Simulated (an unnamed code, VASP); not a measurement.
CuO (Tenorite) in VASP and in the unnamed code

```
Cu O
1.0
     2.36018   -1.72475    0.00000
     2.36018    1.72475    0.00000
    -0.86625    0.00000    5.09294
Cu O
2 2
Cartesian
  0.7470 -0.8513 2.5465
  1.1801 0.8513 0.0000
  1.6530 0.2860 3.8386
  2.0861 -0.2860 1.2921
```

Change from the starting cell: volume scaled by 1.02.

Alike in both runs: task single point; functional PBEsol; k mesh 10 × 10 × 5; occupations fermi-dirac, width 0.05 eV; no spin polarisation.

```csv
,VASP,unnamed code
version,VASP 6.6.1,unnamed code
potentials or method,"VASP PAW PBE potentials, release 64 (Cu, O)",unnamed-code PAW
plane-wave cutoff (eV),520,420
valence electrons in the cell,34,50
```

```tsv
	VASP	unnamed code	unnamed code less VASP
gap on the k mesh at the Fermi level (eV)	none	none	-
pressure (GPa)	-5.4	-6.0	-0.61
largest component of the traceless stress (GPa)	2.63	2.97	+0.349
rms of the force components (eV/Å)	0.412	0.407	-0.0053
```

Atom by atom the forces differ by 0.021 eV/Å (rms over components). A gap of «none» marks a metal or a gap that the smearing closes. The two sets of potentials don't hold the same shells in valence.

Caveats: the run has no spin polarisation; semilocal functionals often make such compounds metallic where correlation or magnetic order opens a gap, which also shifts bond lengths; the PAW data sets were made with another functional, which shifts forces and pressure a little (VASP); the pressure holds a Pulay correction of +0.7 GPa for the finite cutoff (unnamed code); the PAW data sets come from PBE, with cores solved anew for the run's functional, which leaves a small shift of forces and pressure (unnamed code).

Cost of the runs:

- unnamed code: 9.3 s of wall time on 1 thread of an Intel Xeon at 2.3 GHz, started by `dft run input.yaml --threads 1 --pin off --max-ram 3584MiB --backend cpu --events-out ev --progress --plain --runs-dir out`.

Each time is that of a single run on a shared host, so it is rough. A run may also have computed things that aren't shown. The unnamed code was a development build.
